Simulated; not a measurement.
# WO3 — quadrupolar parameters

The cell is a computed structure from the Materials Project (it need not be an observed phase), taken as it stands.

```
CELL_PARAMETERS angstrom
5.34024 0.00000 0.00000
0.00000 7.46751 0.00000
0.00000 0.00000 5.23798
ATOMIC_POSITIONS crystal
W 0.50000 0.00000 0.50000
W 0.00000 0.50000 0.00000
W 0.50000 0.50000 0.50000
W 0.00000 0.00000 0.00000
O 0.78250 0.46403 0.71614
O 0.28250 0.03597 0.78386
O 0.21750 0.53597 0.28386
O 0.71750 0.96403 0.21614
O 0.71750 0.53597 0.21614
O 0.21750 0.96403 0.28386
O 0.28250 0.46403 0.78386
O 0.78250 0.03597 0.71614
O 0.99174 0.25000 0.07172
O 0.49174 0.25000 0.42828
O 0.50826 0.75000 0.57172
O 0.00826 0.75000 0.92828
```

Atoms are numbered from 1 in the order listed; like atoms form one site, named after its first atom.

Computed with an electronic-structure code: DFT, r2SCAN, plane waves and PAW, scalar-relativistic, 500 eV cutoff, Γ-centred 4×3×4 k-points, Fermi–Dirac smearing 0.02 eV.

V_zz is the principal component of the electric field gradient with the largest magnitude, η = (V_xx − V_yy)/V_zz and C_Q = eQV_zz/h.

¹⁷O: I = 5/2, Q = -25.58 mb. Quadrupole moments are those of Pyykkö's year-2017 table.

Q: Which values are expected at the nuclei?

A: 

```tsv
site	atoms (order as listed)	first shell	V_zz (10²¹ V/m²)	η	C_Q (MHz)
W	1, 2, 3, 4	6 O at 1.90–1.91 Å	0.70	0.40	–
O5	5, 6, 7, 8, 9, 10, …	2 W at 1.91 Å, angle 158°	3.11	0.04	-1.92
O13	13, 14, 15, 16	2 W at 1.90 Å, angle 157°	3.07	0.01	-1.90
```

At O5 and O13 V_zz points along the line of its two bonds (within 1°) in each case.

W has no stable isotope with a ground-state quadrupole moment in the table, so no C_Q is given.

Without spin–orbit coupling the gradients at and beside W can be off by some per cent, at some sites by more.

Run time: a run of the calculation behind this (16 atoms in its input) needed 56 s on one thread of Arm Neoverse V1. The command was `dft run input.yaml --threads 1 --pin off --max-ram 2560MiB --backend cpu --events-out ev --progress --plain --runs-dir out`. The host was shared, and the program was a development build.
